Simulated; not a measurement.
A plane-wave DFT run (scalar-relativistic PAW potentials unless the input names others): input and command.

```yaml
crystal:
  lattice:
    - [0.0, 2.5575, 2.5575]
    - [2.3656875, 0.0, 2.5575]
    - [2.3656875, 2.5575, 0.0]
  atoms:
    - { symbol: Hf, position: [0.0, 0.0, 0.0] }
    - { symbol: O, position: [0.25, 0.25, 0.25] }
    - { symbol: O, position: [0.75, 0.75, 0.75] }
basis:
  ecutwfc: 500
kpoints:
  mp_grid: { grid: [8, 8, 8] }
hamiltonian:
  xc: r2scan
scf:
  occupations: { method: fermi_dirac, width: 0.3 }
  n_extra_bands: 0
  max_iter: 75
output:
  forces: true
  eigenvalues: true
  stress: true
```

```bash
dft run input.yaml --threads 1 --pin off --max-ram 2560MiB --backend cpu --events-out ev --progress --plain --runs-dir out
```

Task: Will this input run?

Result: The program refuses it, because of too few bands (scf.n_extra_bands: not typed → 0). Also changed, but not at fault: scf.occupations: {"method": "gaussian", "width": 0.05} → {"method": "fermi_dirac", "width": 0.3}. With the sound run's settings it is accepted.

Abridged log:
```
Error: inconsistent input (scf.n_extra_bands, scf.occupations.method): n_bands = 19 leaves no empty band above the 19 bands per channel that the deck's 38 electrons occupy, and the occupations search for the Fermi level (a smearing at a finite width, or tetrahedra): a level found among occupied bands alone can fill a metal as an insulator; raise scf.n_extra_bands until at least 20 bands are solved (omitted, it auto-derives to 24) (see scf.n_extra_bands in the input reference)
```